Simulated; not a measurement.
# ZnSe: relaxing cell and atoms and phonons, part 1 of 2

Aim: for ZnSe, 2 runs in a chain (relaxing cell and atoms and phonons).

Method: DFT LDA, scalar-relativistic, plane waves, PAW.

**The experiment to reproduce.**

From a printed reference work, data compilation, for a bulk crystal of ZnSe at 300 K: lattice constant a 5.6685 ± 0.0004 Å.

The results are compared with them further down.

## 1. The starting structure

It takes space group F-43m (No. 216, cubic). The conventional cell has a = 5.668 Å, b = 5.668 Å, c = 5.668 Å, α = 90.00°, β = 90.00°, γ = 90.00°. Zn (site symmetry -43m) is surrounded by 4 Se at 2.45 Å. Se (site symmetry -43m) is surrounded by 4 Zn at 2.45 Å.

Structure file:

```
Zn Se
1.0
     0.00000    2.83380    2.83380
     2.83380    0.00000    2.83380
     2.83380    2.83380    0.00000
Zn Se
1 1
Direct
  0.00000 0.00000 0.00000
  0.25000 0.25000 0.25000
```

The structure rests on an entry of the Crystallography Open Database; cell or positions may have been set otherwise for this series.

## 2. Relaxing cell and atoms: ZnSe, no spin

Contents of input.yaml:

```yaml
crystal:
  lattice:
    - [0.0, 2.8338, 2.8338]
    - [2.8338, 0.0, 2.8338]
    - [2.8338, 2.8338, 0.0]
  atoms:
    - { symbol: Zn, position: [0.0, 0.0, 0.0] }
    - { symbol: Se, position: [0.25, 0.25, 0.25] }
scf:
  occupations: { method: fixed }
output:
  forces: true
  stress: true
  eigenvalues: true
  write_density: true
  write_potential: true
  elf: true
  volumetric_format: npy
hamiltonian:
  xc: lda
relax:
  f_tol: 0.001
  max_steps: 60
  cell: { stress_tol: 0.03 }
kpoints:
  mp_grid: { grid: [12, 12, 12] }
```

Command:

```sh
dft run input.yaml --threads 8 --pin off --max-ram 20480MiB --backend cpu --events-out ev --progress --plain --runs-dir out
```

Output:

```text
Warning: RAYON_NUM_THREADS=8 ignored (pool sized by the plan → 8); use --threads N
Engine: dft, x86_64-unknown-linux-gnu
Pseudopotentials: kind: paw
Pseudopotential: Zn, paw, valence charge 12, recommended cutoff 420 eV (normal), Zn.paw
Pseudopotential: Se, paw, valence charge 16, recommended cutoff 420 eV (normal), Se.paw
Functional definition: SPW92
  exchange = slater_x
  correlation = pw_c
Crystal: 2 atoms, lattice volume = 45.513 Å³
Basis set: ecut = 420 eV, 893 PW (Γ)
Bands: 18, of which v1, the nominal top of the filled ones, is band 14 counted from 1 (13 counted from 0)
Symmetry: 24 space group operations
Space group: F-43m (ITA 216), of the structure as read, at distance tolerance 3.6e-5 Å
k-points: 72 of 1728 (time reversal used)
Non-local potential: Zn, projectors of the file, l = 0: 2, l = 1: 2, l = 2: 3, l = 3: 1
Non-local potential: Se, projectors of the file, l = 0: 2, l = 1: 2, l = 2: 3, l = 3: 1
PAW form: soft (Blöchl's): semilocal exchange-correlation on the pseudo side does not see the compensation charge
PAW frozen core: Zn, regenerated for the run's functional, and the local potential with it (the file was generated under x = pbe(κ = 0.804, μ = 0.2195149727645171), c = pbe(β = 0.06672455060314922))
PAW frozen core: Se, regenerated for the run's functional, and the local potential with it (the file was generated under x = pbe(κ = 0.804, μ = 0.2195149727645171), c = pbe(β = 0.06672455060314922))
PAW one-centre angular grid: Zn, 590 points (default); XC on 64 Gauss nodes
PAW one-centre angular grid: Se, 590 points (default); XC on 64 Gauss nodes
Initial density: superposition of atomic densities (neutral atoms: chi_scale 0, normalization atom), corrected by the library's trained network
Initial wavefunctions: pseudopotential atomic-orbital guess
Functional: x = slater, c = lda
SCF iter   1: F=—  HF=-8630.827506 eV  |F-HF|=—  |Δ(HF+E_count)|=         —  Δρ=5.39e-3  dr2=8.12e-3  ethr=1.77e-3  ⟨swp⟩=5.0  Hψ=5951  notcnv=0  defer=131
preconditioner: auto → none  [insulator: Δε(μ)=0.994 eV  Ē_g=11.848 eV  n_scr=14 (ndim 8)  ℏωp=23.4 eV  f_vac=0.121  ε∞_Penn≈4.9]
SCF iter   2: F=—  HF=-8630.825032 eV  |F-HF|=—  |Δ(HF+E_count)|=   2.47e-3  Δρ=2.05e-3  dr2=8.98e-4  ethr=2.90e-5  ⟨swp⟩=2.0  Hψ=2598  notcnv=0  defer=138
SCF iter   3: F=—  HF=-8630.824935 eV  |F-HF|=—  |Δ(HF+E_count)|=   9.73e-5  Δρ=1.36e-3  dr2=3.68e-4  ethr=3.21e-6  ⟨swp⟩=2.0  Hψ=2022  notcnv=0  defer=138
SCF iter   4: F=—  HF=-8630.824851 eV  |F-HF|=—  |Δ(HF+E_count)|=   8.38e-5  Δρ=2.89e-4  dr2=3.63e-5  ethr=1.31e-6  ⟨swp⟩=2.0  Hψ=2022  notcnv=0  defer=137
SCF iter   5: F=—  HF=-8630.824834 eV  |F-HF|=—  |Δ(HF+E_count)|=   1.75e-5  Δρ=1.98e-5  dr2=2.04e-7  ethr=1.29e-7  ⟨swp⟩=2.0  Hψ=1872  notcnv=0
SCF iter   6: F=-8630.824834 eV  HF=-8630.824834 eV  |F-HF|=5.83e-9  |Δ(HF+E_count)|=   5.37e-8  Δρ=4.23e-6  dr2=4.80e-9  ethr=3.57e-10  ⟨swp⟩=9.6  Hψ=9234  notcnv=0
SCF 1 converged in 6 iterations: F = -8630.824834 eV  dr2 = 4.80e-9
relax step   1: F+E_penalty+E_count = -8630.82483384 eV  Δ(F+E_penalty+E_count) = +0.000e0 eV  max|allowed force component| = 1.411e-16 eV/Å  Δτ_max = 0.0000 Å  P = -3.395 GPa  Ω = 45.513 Å³  (6 SCF iters, dr2 threshold 1.00e-7 eV, accepted)
Crystal: 2 atoms, lattice volume = 43.681 Å³
Basis set: ecut = 420 eV, 869 PW (Γ)
Initial density: handed on by an earlier stage of this run
Initial wavefunctions: those handed on with the density
iter 1 solved again at ethr=3.54e-6 eV; its pass at ethr=3.10e-3 eV (dr2=9.93e-4 eV) is discarded
SCF iter   1: F=—  HF=-8630.850584 eV  |F-HF|=—  |Δ(HF+E_count)|=         —  Δρ=1.44e-3  dr2=1.00e-3  ethr=3.54e-6  ⟨swp⟩=2.2  Hψ=7729  notcnv=0  defer=138
preconditioner: auto → none  [insulator: Δε(μ)=1.200 eV  Ē_g=12.093 eV  n_scr=14 (ndim 8)  ℏωp=23.8 eV  f_vac=0.086  ε∞_Penn≈4.9]
SCF iter   2: F=—  HF=-8630.850289 eV  |F-HF|=—  |Δ(HF+E_count)|=   2.95e-4  Δρ=8.72e-4  dr2=1.95e-4  ethr=3.54e-6  ⟨swp⟩=2.7  Hψ=1995  notcnv=0  defer=138
SCF iter   3: F=—  HF=-8630.850293 eV  |F-HF|=—  |Δ(HF+E_count)|=   4.37e-6  Δρ=5.37e-4  dr2=9.20e-5  ethr=6.96e-7  ⟨swp⟩=2.0  Hψ=2022  notcnv=0  defer=137
SCF iter   4: F=—  HF=-8630.850238 eV  |F-HF|=—  |Δ(HF+E_count)|=   5.51e-5  Δρ=8.54e-5  dr2=1.81e-6  ethr=3.29e-7  ⟨swp⟩=2.0  Hψ=1993  notcnv=0  defer=133
SCF iter   5: F=-8630.850238 eV  HF=-8630.850238 eV  |F-HF|=9.28e-9  |Δ(HF+E_count)|=   1.62e-7  Δρ=8.46e-6  dr2=1.74e-8  ethr=7.14e-10  ⟨swp⟩=8.8  Hψ=10319  notcnv=0
SCF 2 converged in 5 iterations: F = -8630.850238 eV  dr2 = 1.74e-8
relax step   2: F+E_penalty+E_count = -8630.85023795 eV  Δ(F+E_penalty+E_count) = -2.540e-2 eV  max|allowed force component| = 7.806e-17 eV/Å  Δτ_max = 0.0000 Å  P = -0.864 GPa  Ω = 43.681 Å³  energy of the carried Pulay correction = +4.881e-4 eV  (5 SCF iters, dr2 threshold 2.00e-7 eV, accepted)
Crystal: 2 atoms, lattice volume = 43.089 Å³
iter 1 solved again at ethr=4.85e-7 eV; its pass at ethr=3.10e-3 eV (dr2=1.36e-4 eV) is discarded
SCF iter   1: F=—  HF=-8630.851890 eV  |F-HF|=—  |Δ(HF+E_count)|=         —  Δρ=5.07e-4  dr2=1.13e-4  ethr=4.85e-7  ⟨swp⟩=2.5  Hψ=6789  notcnv=0  defer=134
preconditioner: auto → none  [insulator: Δε(μ)=1.256 eV  Ē_g=12.153 eV  n_scr=14 (ndim 8)  ℏωp=24.0 eV  f_vac=0.087  ε∞_Penn≈4.9]
SCF iter   2: F=—  HF=-8630.851858 eV  |F-HF|=—  |Δ(HF+E_count)|=   3.24e-5  Δρ=2.87e-4  dr2=2.19e-5  ethr=4.05e-7  ⟨swp⟩=2.0  Hψ=1929  notcnv=0  defer=134
SCF iter   3: F=—  HF=-8630.851858 eV  |F-HF|=—  |Δ(HF+E_count)|=   3.44e-7  Δρ=1.70e-4  dr2=8.50e-6  ethr=7.81e-8  ⟨swp⟩=2.0  Hψ=1866  notcnv=0  defer=144
SCF iter   4: F=—  HF=-8630.851853 eV  |F-HF|=—  |Δ(HF+E_count)|=   5.10e-6  Δρ=2.85e-5  dr2=2.08e-7  ethr=3.04e-8  ⟨swp⟩=2.0  Hψ=1872  notcnv=0  defer=143
SCF iter   5: F=-8630.851853 eV  HF=-8630.851853 eV  |F-HF|=3.61e-9  |Δ(HF+E_count)|=   2.47e-8  Δρ=4.08e-6  dr2=4.02e-9  ethr=7.14e-10  ⟨swp⟩=10.2  Hψ=9837  notcnv=0
SCF 3 converged in 5 iterations: F = -8630.851853 eV  dr2 = 4.02e-9
relax step   3: F+E_penalty+E_count = -8630.85185251 eV  Δ(F+E_penalty+E_count) = -1.615e-3 eV  max|allowed force component| = 7.922e-17 eV/Å  Δτ_max = 0.0000 Å  P = +0.090 GPa  Ω = 43.089 Å³  energy of the carried Pulay correction = +6.502e-4 eV  (5 SCF iters, dr2 threshold 2.00e-7 eV, accepted)
Crystal: 2 atoms, lattice volume = 43.144 Å³
iter 1 solved again at ethr=4.63e-9 eV; its pass at ethr=3.10e-3 eV (dr2=1.30e-6 eV) is discarded
SCF iter   1: F=—  HF=-8630.851853 eV  |F-HF|=—  |Δ(HF+E_count)|=         —  Δρ=4.74e-5  dr2=1.04e-6  ethr=4.63e-9  ⟨swp⟩=2.5  Hψ=6610  notcnv=0
preconditioner: auto → none  [insulator: Δε(μ)=1.250 eV  Ē_g=12.141 eV  n_scr=14 (ndim 8)  ℏωp=24.0 eV  f_vac=0.091  ε∞_Penn≈4.9]
SCF iter   2: F=—  HF=-8630.851853 eV  |F-HF|=—  |Δ(HF+E_count)|=   3.21e-7  Δρ=2.74e-5  dr2=1.99e-7  ethr=3.72e-9  ⟨swp⟩=2.1  Hψ=1929  notcnv=0
SCF iter   3: F=—  HF=-8630.851853 eV  |F-HF|=—  |Δ(HF+E_count)|=   1.01e-8  Δρ=1.61e-5  dr2=7.47e-8  ethr=7.11e-10  ⟨swp⟩=2.0  Hψ=1851  notcnv=0
SCF iter   4: F=-8630.851852 eV  HF=-8630.851852 eV  |F-HF|=9.59e-10  |Δ(HF+E_count)|=   4.63e-8  Δρ=2.71e-6  dr2=1.93e-9  ethr=7.29e-11  ⟨swp⟩=7.9  Hψ=9757  notcnv=0
SCF 4 converged in 4 iterations: F = -8630.851852 eV  dr2 = 1.93e-9
relax step   4: F+E_penalty+E_count = -8630.85185250 eV  Δ(F+E_penalty+E_count) = +1.355e-8 eV  max|allowed force component| = 8.963e-17 eV/Å  Δτ_max = 0.0000 Å  P = -0.002 GPa  Ω = 43.144 Å³  energy of the carried Pulay correction = +6.350e-4 eV  (4 SCF iters, dr2 threshold 2.04e-8 eV, accepted)
Initial wavefunctions: pseudopotential atomic-orbital guess (no wavefunctions were taken with the density)
iter 1 solved again at ethr=2.35e-8 eV; its pass at ethr=3.10e-3 eV (dr2=6.57e-6 eV) is discarded
SCF iter   1: F=—  HF=-8630.851224 eV  |F-HF|=—  |Δ(HF+E_count)|=         —  Δρ=5.77e-5  dr2=2.60e-7  ethr=2.35e-8  ⟨swp⟩=3.4  Hψ=9607  notcnv=0  defer=136
preconditioner: auto → none  [insulator: Δε(μ)=1.250 eV  Ē_g=12.142 eV  n_scr=14 (ndim 8)  ℏωp=24.0 eV  f_vac=0.092  ε∞_Penn≈4.9]
SCF iter   2: F=—  HF=-8630.851225 eV  |F-HF|=—  |Δ(HF+E_count)|=   3.59e-7  Δρ=5.58e-5  dr2=5.56e-7  ethr=9.30e-10  ⟨swp⟩=2.1  Hψ=2332  notcnv=0  defer=88
SCF iter   3: F=—  HF=-8630.851225 eV  |F-HF|=—  |Δ(HF+E_count)|=   4.47e-8  Δρ=1.86e-5  dr2=9.09e-8  ethr=9.30e-10  ⟨swp⟩=2.0  Hψ=1873  notcnv=0  defer=88
SCF iter   4: F=—  HF=-8630.851225 eV  |F-HF|=—  |Δ(HF+E_count)|=   7.59e-8  Δρ=4.81e-6  dr2=4.99e-9  ethr=3.25e-10  ⟨swp⟩=2.0  Hψ=1872  notcnv=0  defer=88
SCF iter   5: F=—  HF=-8630.851225 eV  |F-HF|=—  |Δ(HF+E_count)|=  6.62e-10  Δρ=1.17e-6  dr2=1.47e-10  ethr=1.78e-11  ⟨swp⟩=2.1  Hψ=1906  notcnv=0  defer=88
SCF iter   6: F=-8630.851225 eV  HF=-8630.851225 eV  |F-HF|=1.82e-12  |Δ(HF+E_count)|=  6.37e-11  Δρ=2.05e-7  dr2=3.48e-12  ethr=1.00e-12  ⟨swp⟩=6.9  Hψ=7690  notcnv=0
SCF 5 converged in 6 iterations: F = -8630.851225 eV  dr2 = 3.48e-12
relax step   5: F+E_penalty+E_count = -8630.85122457 eV  Δ(F+E_penalty+E_count) = +6.279e-4 eV  max|allowed force component| = 6.939e-17 eV/Å  Δτ_max = 0.0000 Å  P = -0.003 GPa  Ω = 43.144 Å³  stress off target by 3.19e-3 GPa  SCF on the basis re-selected at this cell (its energy is not comparable with the rows above)  (6 SCF iters)
basis re-selected at this cell: Δ(F+E_penalty+E_count) = +6.279e-4 eV, ΔP = -0.001 GPa vs the last step (what re-selecting the basis moved, of the pressure what is left beyond the Pulay correction that the steps carried, after the strain that the cell walked since its last selection, with what the two solves' SCF thresholds leave and, on support functions, any second-order correction that the steps lacked; it is no measure of the basis error at this ecutwfc). This SCF's stress stands 3.19e-3 GPa from its target on what of the cell is left free (relax.cell.stress_tol is 3.00e-2 GPa) and its largest allowed force component is 6.94e-17 eV/Å (relax.f_tol is 1.00e-3 eV/Å): within both
SCF converged after 6 iterations
Free energy (F): -8630.851225 eV
Harris-Foulkes:  -8630.851225 eV  (|F-HF|=1.82e-12)
Internal energy: -8630.851225 eV  (E = F + TS)
E sigma→0 (E₀):  -8630.851225 eV
Fermi energy:    7.206798 eV
--- Per-component energies (eV) ---
  E_band       = -377.509831
  E_kinetic    = 252.130871
  E_local      = -4322.906565  (includes V_loc(G=0)·N_el)
  E_nonlocal   = 27.333765
  E_hartree    = 2001.355533
  E_xc         = -239.797006
  E_vxc        = -152.902862  (∫ρ·V_xc dr)
  E_paw        = -3582.886735  (= ΣΔE_a)
  E_vpaw       = -183.875117  (= ΣTr[D̂ρ^β])
  E_aug_tail   = -0.000959  (compensation charges beyond the density's cutoff)
  E_ewald      = -2769.854633
  E_core_change = 3.774504  (= ΣΔE_core)
  E_smearing   = -0.000000  (= −TS)
  E_closure    = 0.000000  (closes the sum)
  Σ components = -8630.851225   (vs F -8630.851225, Δ=0.00e0)
--- Forces (eV/Å), atoms counted from 1 ---
  atom   1  Zn     0.00000000    -0.00000000    -0.00000000
  atom   2  Se     0.00000000     0.00000000     0.00000000
  max |Σ_I F_I| component: 1.02e-16 eV/Å
--- Stress (GPa, compression-positive) ---
       -0.003190       0.000000       0.000000
        0.000000      -0.003190       0.000000
       -0.000000      -0.000000      -0.003190
  P = ⅓ Tr σ = -0.0032 GPa (-0.032 kbar)
--- Band table (eV; the first three rows and the last of 72) ---
  k-point 0: bands = ["-39.9583", "-39.9583", "-39.9583", "-39.9528", "-39.9528", "-6.4703", "0.3424", "0.3424", "0.3424", "0.7524", "0.7524", "7.2068", "7.2068", "7.2068", "8.4570", "12.9065", "12.9065", "12.9065"]
  k-point 1: bands = ["-39.9583", "-39.9583", "-39.9583", "-39.9528", "-39.9528", "-6.4199", "0.3432", "0.3505", "0.3505", "0.7514", "0.7514", "6.4017", "7.1273", "7.1273", "9.1025", "12.8410", "13.0379", "13.0379"]
  k-point 2: bands = ["-39.9583", "-39.9582", "-39.9582", "-39.9527", "-39.9527", "-6.2769", "0.3533", "0.3719", "0.3719", "0.7502", "0.7502", "5.1675", "6.9258", "6.9258", "9.7481", "13.0113", "13.3379", "13.3379"]
  k-point 71: bands = ["-39.9582", "-39.9581", "-39.9578", "-39.9528", "-39.9526", "-5.2784", "0.4604", "0.5723", "0.7097", "0.7191", "1.0984", "2.1942", "4.1829", "4.2513", "12.5564", "12.9007", "14.1380", "14.7696"]
--- Relaxed structure (4 steps of the walk, 4 accepted, 1 SCFs on fresh bases) ---
  F+E_penalty+E_count = -8630.85122457 eV   max|allowed force component| = 6.939e-17 eV/Å   (the final SCF, on the basis selected at the relaxed cell)
  cell:  # Å, volume = 43.1444 Å³
    - [8.916901057567284e-34, 2.783759026232979, 2.783759026232979]
    - [2.783759026232979, 3.7960521645072145e-33, 2.783759026232979]
    - [2.783759026232979, 2.783759026232979, 3.515806702697957e-33]
  atoms:
    - { symbol: Zn, position: [-4.814031961586181e-34, 2.9450548470880166e-34, 5.210481652540337e-34] }
    - { symbol: Se, position: [0.24999999999999997, 0.24999999999999997, 0.24999999999999997] }
```

It took 5 s on 8 threads of Intel Xeon 6975P-C (Granite Rapids), shared host; peak memory 0.49 GiB.

Relaxation path:

| step | energy from step 1 (eV/cell) | largest force component (eV/Å) | pressure (GPa) | volume (Å³) |
| --- | --- | --- | --- | --- |
| 1 | 0.0000 | 0.0000 | -3.39 | 45.51 |
| 2 | -0.0254 | 0.0000 | -0.86 | 43.68 |
| 3 | -0.0270 | 0.0000 | 0.09 | 43.09 |
| 4 | -0.0270 | 0.0000 | 0.00 | 43.14 |
| 5 | -0.0264 | 0.0000 | 0.00 | 43.14 |

Step 1 is the start. Step 5 repeats the geometry before it on a plane-wave basis chosen anew for that cell, so its energy need not be comparable with the rows above.

Lengths and angles in the start's conventional setting:

|  | before | after | change |
| --- | --- | --- | --- |
| a (Å) | 5.668 | 5.568 | -1.8 % |
| b (Å) | 5.668 | 5.568 | -1.8 % |
| c (Å) | 5.668 | 5.568 | -1.8 % |
| volume (Å³/atom) | 22.76 | 21.57 | -5.2 % |
| shortest distance (Å) | 2.454 | 2.411 | -1.8 % |
| space group (0.01 Å) | F-43m | F-43m | same |

The run keeps the 24 symmetry operations of the start, so it could not have lowered the symmetry.

The maps below are laid out on this run's own conventional cell (a, b, c = 5.568, 5.568, 5.568 Å).

Density in a lattice plane of the grid's cell (edges 5.57 and 5.57 Å, at 0.000 of the third edge), which holds Zn.

Ten even steps from '0' (0.02 e/Å³) to '9' (45.84 e/Å³):
```
420000000000000000000002
000000000000000000000000
000000000000000000000000
000000000000000000000000
000000000000000000000000
000000000000000000000000
000000000000000000000000
000000000000000000000000
000000000002420000000000
000000000015951000000000
000000000002420000000000
000000000000000000000000
000000000000000000000000
000000000000000000000000
000000000000000000000000
000000000000000000000000
000000000000000000000000
000000000000000000000000
420000000000000000000002
951000000000000000000015
```
Columns run along the first of these edges and rows up along the second, over one cell in 24 and 20 even steps from the bottom left corner. Atoms in the plane (fractional): Zn at (0.00, 0.00), Zn at (0.50, 0.50).

ELF in the same plane.

Ten even steps from ' ' (0.00) to '@' (0.55):
```
    ..::------::..              ..::------::..  
....::----==++==--::..      ..::--==++==----::..
--------++**##**++--::..  ..::--++**##**++------
------++##%%@@%%##++--::..::--++##%%@@%%##++----
::--==**%%@@@@@@%%**==--::--==**%%@@@@@@%%**==--
..::--++##%%@@%%##++----------++##%%@@%%##++--::
  ..::--++**##**++--------------++**##**++--::..
    ..::--==++==----::......::----==++==--::..  
        ..::------::..      ..::------::..      
        ....::----::          ::----::....      
        ..::------::..      ..::------::..      
    ..::--==++==----::......::----==++==--::..  
  ..::--++**##**++--------------++**##**++--::..
..::--++##%%@@%%##++----------++##%%@@%%##++--::
::--==**%%@@@@@@%%**==--::--==**%%@@@@@@%%**==--
------++##%%@@%%##++--::..::--++##%%@@%%##++----
--------++**##**++--::..  ..::--++**##**++------
....::----==++==--::..      ..::--==++==----::..
    ..::------::..              ..::------::..  
      ::----::....              ....::----::    
```
Columns run along the first of these edges and rows up along the second, over one cell in 24 and 20 even steps from the bottom left corner. Atoms in the plane (fractional): Zn at (0.00, 0.00), Zn at (0.50, 0.50).

Both are smooth fields of the valence electrons: close to the nuclei they are not physical.

Maxima of ELF outside the ion cores: 0.82 on the Se–Zn line, 0.8 Å from Se.

(Continued in part 2 of 2.)
